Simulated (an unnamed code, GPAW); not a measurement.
Given: the input of a run of the unnamed code on Ti (Titanium).

File input.yaml:

```yaml
crystal:
  lattice:
    - [2.95, 0.0, 0.0]
    - [-1.475, 2.5547749412, 0.0]
    - [0.0, 0.0, 4.68]
  atoms:
    - { symbol: Ti, position: [0.6666666667, 0.3333333333, 0.75] }
    - { symbol: Ti, position: [0.3333333333, 0.6666666667, 0.25] }
kpoints:
  mp_grid: { grid: [10, 10, 6] }
scf:
  occupations: { method: gaussian, width: 0.02 }
hamiltonian:
  xc: pbe
  pseudopotentials: { kind: all_electron, lapw: { basis_error: 0.001 } }
output:
  forces: true
  stress: true
  eigenvalues: true
```

Potentials or basis: all-electron LAPW, scalar-relativistic.

Run with:

```console
$ dft run input.yaml --threads 1 --pin off --max-ram 3072MiB --backend cpu --events-out ev --progress --plain --runs-dir out
```

What does the same run look like in GPAW 26.7.0 (ASE script)? Potentials or basis there: GPAW PAW data sets (gpaw-data 1.2.1), cutoff 600 eV.

As run (cutoffs and basis follow the program's own potentials, and thresholds, step limits or extra output files can differ):

Contents of run.py:

```python
from ase.dft.bandgap import bandgap
from ase.io import read, write
from ase.units import GPa
from gpaw import GPAW, PW

atoms = read('POSCAR')

calc = GPAW(mode=PW(600),
            xc='PBE',
            kpts={'size': (10, 10, 6), 'gamma': True},
            occupations={'name': 'methfessel-paxton', 'order': 0, 'width': 0.02},
            nbands=24,
            convergence={'density': 1e-05, 'energy': 1e-05},
            maxiter=150,
            txt='gpaw.txt')
atoms.calc = calc
energy = atoms.get_potential_energy()
forces = atoms.get_forces()
stress = atoms.get_stress()
calc.write('gs.gpw')
write('result.traj', atoms)
print(f'Energy: {energy:.6f} eV')
print('Forces (eV/A):')
print(forces.round(4))
print('Stress (GPa):', (stress / GPa).round(3))
print('Fermi level:', round(calc.get_fermi_level(), 4), 'eV')
print(f'Gap: {bandgap(calc)[0]:.4f} eV, direct: {bandgap(calc, direct=True)[0]:.4f} eV')
```

POSCAR

```
Ti
1.0
    2.9500000000      0.0000000000      0.0000000000
   -1.4750000000      2.5547749412      0.0000000000
    0.0000000000      0.0000000000      4.6800000000
Ti
2
Direct
    0.6666666667      0.3333333333      0.7500000000
    0.3333333333      0.6666666667      0.2500000000
```

Potentials or basis: GPAW PAW data sets (gpaw-data 1.2.1), pw.

Launch:

```bash
$ OMP_NUM_THREADS=1 python run.py
```

Both were run:

|  | unnamed code | GPAW |
| --- | --- | --- |
| Pressure | -1.4 GPa | -2.0 GPa |

Where the unnamed code's input types no cutoff or centring, it takes its own default and a Γ-centred mesh.

Pressure is positive in compression.

Wall times with 2 atoms in the input: PBE single point in the unnamed code, 5.2 s on one thread of Arm Neoverse V2. The times give a sense of scale. The hosts were shared, and the unnamed code was a development build.
